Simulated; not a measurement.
# What a trial cell of Hf2Si relaxes into

Method: DFT PBE, scalar-relativistic, plane waves, PAW. Cutoff 420 eV, Gaussian smearing, Γ-centred meshes. Cell and atoms relax first on a coarse mesh and then on a finer one. In between, the cell is made exact in the group found at 0.06 Å. In metals the finer mesh still leaves noise of several meV/atom or more. The steps can't lower the symmetry of their start. No spin polarisation.

Recipe of this trial structure of Hf2Si: random cell by space group and Wyckoff sites (Cmmm, No. 65). Its size is a rough estimate.

```
CELL_PARAMETERS angstrom
2.73071 -4.11638 0.00000
2.73071 4.11638 0.00000
0.00000 0.00000 5.78375
ATOMIC_POSITIONS crystal
Hf 0.76155 0.76155 0.00000
Hf 0.23845 0.23845 0.00000
Hf 0.63982 0.36018 0.00000
Hf 0.36018 0.63982 0.00000
Si 0.85980 0.14020 0.00000
Si 0.14020 0.85980 0.00000
```

The zero of energy is the elements' standard structures at the same level; no fitted shifts are applied.

Question: Which structure results?

Answer: The symmetry stays Cmmm (No. 65). The volume per atom shrinks by 2.0 %, from 21.7 to 21.2 Å³. The shortest distance goes from 1.74 Å (Hf–Si) to 2.66 Å (Hf–Si). The energy falls by about 13.3 eV/atom (the start's value is from the coarse mesh). Conventional cell: a = 5.483 Å, b = 15.801 Å, c = 2.941 Å. Hf on a site of symmetry 2mm is surrounded by 2 Si at 2.72 Å, 2 Hf at 2.73–2.75 Å, 2 Hf at 2.94 Å and 2 Hf at 3.20 Å; Hf on a site of symmetry m2m has 3 Si at 2.66–2.79 Å, 2 Hf at 2.94 Å, 2 Hf at 3.20 Å and 2 Hf at 3.47 Å; around Si lie 5 Hf at 2.66–2.79 Å and 2 Si at 2.94 Å.

```xyz
6
Lattice="2.7414 -7.9006 0.0000 2.7414 7.9006 0.0000 0.0000 0.0000 2.9412" Properties=species:S:1:pos:R:3 pbc="T T T"
Hf    4.1174    0.0000    0.0000
Hf    1.3653    0.0000    0.0000
Hf    2.7414   -2.8873    0.0000
Hf    2.7414    2.8873    0.0000
Si    2.7414   -5.5435    0.0000
Si    2.7414    5.5435    0.0000
```

Question: How does it come out in energy, and is it a metal?

Answer:

* Energy over the elements: +0.20 eV/atom
* Gap on the 8×8×12 mesh of the 6-atom cell: 0 eV (a metal)

The separate elements lie lower, so it is unstable against them.

The last run used Gaussian smearing of 0.10 eV. Spin–orbit coupling, which can matter for Hf, is left out. A structure relaxed within its symmetry needn't be a true minimum. Another cell of Hf2Si relaxed alike, in I4/mcm (a Materials Project cell), lies 0.94 eV/atom lower, so this cell isn't the stable form at this level.

Wall-clock times with 6 atoms in the input, where recorded: PBE single point, 5.2 s; PBE cell relaxation (4 runs), 22 s to 2.8 min each. They ran on one thread of AMD EPYC 9R45 (Zen 5). Launch command: `dft run input.yaml --threads 1 --pin off --max-ram 2560MiB --backend cpu --events-out ev --progress --plain --runs-dir out`. The times give a sense of scale, and aren't a controlled comparison. The hosts were shared with other jobs. The program was a development build.
